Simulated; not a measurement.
## ZnS with nitrogen replacing S: field gradients at two levels of theory

Cell: a supercell of ZnS (space group P6_3mc) built from a COD entry, with the ions relaxed around the defect (PBE).

Space group P31m (No. 157); a = 6.6026, c = 18.6900 Å, γ = 120.00°.

| site | Wyckoff | site symmetry | x | y | z |
| --- | --- | --- | --- | --- | --- |
| Zn1 | 1a | 3.m | 0.0000 | 0.0000 | 0.0193 |
| Zn2 | 2b | 3.. | 0.3333 | 0.6667 | 0.0033 |
| Zn4 | 1a | 3.m | 0.0000 | 0.0000 | 0.4981 |
| Zn5 | 2b | 3.. | 0.3333 | 0.6667 | 0.4986 |
| Zn7 | 3c | ..m | 0.2861 | 0.2861 | 0.1582 |
| Zn10 | 3c | ..m | 0.3334 | 0.0000 | 0.6680 |
| Zn13 | 3c | ..m | 0.3344 | 0.0000 | 0.3288 |
| Zn16 | 3c | ..m | 0.3307 | 0.3307 | 0.8374 |
| N | 1a | 3.m | 0.0000 | 0.0000 | 0.1252 |
| S20 | 2b | 3.. | 0.3333 | 0.6667 | 0.1277 |
| S22 | 1a | 3.m | 0.0000 | 0.0000 | 0.6248 |
| S23 | 2b | 3.. | 0.3333 | 0.6667 | 0.6249 |
| S25 | 3c | ..m | 0.3307 | 0.3307 | 0.2869 |
| S28 | 3c | ..m | 0.3349 | 0.0000 | 0.7937 |
| S31 | 3c | ..m | 0.3340 | 0.0000 | 0.4557 |
| S34 | 3c | ..m | 0.3272 | 0.3272 | 0.9625 |

One atom of each set is listed.

First run. The numbers come from a DFT calculation (PBE, plane waves and PAW, scalar-relativistic, collinear spin, 420 eV cutoff, Γ-centred 3×3×1 k-points, Fermi–Dirac smearing 0.01 eV). Start moments as typed (μB): 1 on each N, none on the rest.

| site | V_zz (10²¹ V/m²) | η | m (μB) |
| --- | --- | --- | --- |
| Zn1 | -6.72 | 0.00 | 0.00 |
| Zn4 | 0.59 | 0.00 | 0.00 |
| Zn5 | 0.49 | 0.00 | 0.00 |
| Zn7 | -6.77 | 0.07 | 0.00 |
| Zn10 | 0.16 | 0.23 | 0.00 |
| Zn13 | 1.22 | 0.27 | 0.00 |
| Zn16 | 0.48 | 0.60 | 0.00 |
| N | -0.13 | 0.00 | 0.04 |
| S20 | -1.17 | 0.00 | 0.01 |
| S23 | 1.11 | 0.00 | 0.00 |
| S25 | -1.25 | 0.50 | 0.01 |
| S28 | 1.17 | 0.23 | 0.00 |
| S31 | 0.76 | 0.05 | 0.01 |
| S34 | 1.78 | 0.77 | 0.01 |

Second run. The same atoms and settings, except that the functional is r2SCAN and the cutoff is 500 eV.

(1) What does the second run give?

## Answers

(1) 

```json
{"site": "Zn1", "V_zz": "-6.74", "η": "0.00", "change of V_zz": "-0.02", "m (μB)": "0.01"}
{"site": "Zn4", "V_zz": "0.60", "η": "0.00", "change of V_zz": "+0.01", "m (μB)": "0.00"}
{"site": "Zn5", "V_zz": "0.50", "η": "0.00", "change of V_zz": "+0.01", "m (μB)": "0.00"}
{"site": "Zn7", "V_zz": "-6.85", "η": "0.08", "change of V_zz": "-0.08", "m (μB)": "0.01"}
{"site": "Zn10", "V_zz": "0.15", "η": "0.25", "change of V_zz": "-0.01", "m (μB)": "0.00"}
{"site": "Zn13", "V_zz": "1.23", "η": "0.28", "change of V_zz": "+0.01", "m (μB)": "0.00"}
{"site": "Zn16", "V_zz": "0.49", "η": "0.58", "change of V_zz": "+0.01", "m (μB)": "0.00"}
{"site": "N", "V_zz": "-0.050", "η": "0.00", "change of V_zz": "+0.08", "m (μB)": "0.06"}
{"site": "S20", "V_zz": "-1.23", "η": "0.00", "change of V_zz": "-0.06", "m (μB)": "0.02"}
{"site": "S23", "V_zz": "1.10", "η": "0.00", "change of V_zz": "-0.01", "m (μB)": "0.00"}
{"site": "S25", "V_zz": "-1.22", "η": "0.59", "change of V_zz": "+0.03", "m (μB)": "0.02"}
{"site": "S28", "V_zz": "1.13", "η": "0.23", "change of V_zz": "-0.04", "m (μB)": "0.00"}
{"site": "S31", "V_zz": "0.78", "η": "0.06", "change of V_zz": "+0.02", "m (μB)": "0.01"}
{"site": "S34", "V_zz": "1.71", "η": "0.79", "change of V_zz": "-0.07", "m (μB)": "0.01"}
```

The largest change of V_zz is on Zn7, from -6.77 to -6.85. In per cent, |V_zz| changes by 0 to +1 on Zn (all sites that start above 2). The table leaves out 2 of the 16 sites, with |V_zz| up to 1.13; their tensors move by 0.01 at most along any direction. The statements above cover all sites.

The defect repeats with the cell of 36 atoms, so it feels its images: sites between two images don't show the values beside a lone defect, and zeros or small values of η there can come from the images' arrangement. S and Zn carry a gradient in the pure host already, so the values there aren't the defect's effect alone. The relaxation keeps the site symmetry 3m of the start, so the impurity can move only along its axis; a distortion that would localise the partly filled state isn't explored. The defect cell has no gap above 0.1 eV on its mesh, so the values can hang on the smearing and the k-mesh. The run lost most of its start moments on N; a state with other moments may lie lower.
For the second run: The program didn't check the stability of this electronic state in full, so a lower one may lie near. With these PAW files V_zz is typically within 2 to 3 % of all-electron values, but misses above 10 % occur on Zn.

Cost: of two timed runs behind this (inputs of 36 atoms), the shorter needed 2.9 min of wall time and the longer 3.5 min, on 4 threads of Arm Neoverse V2. Launch command: `dft run input.yaml --threads 4 --pin off --max-ram 8192MiB --backend cpu --events-out ev --progress --plain --runs-dir out`. The machines were shared with other jobs. The program was a development build.
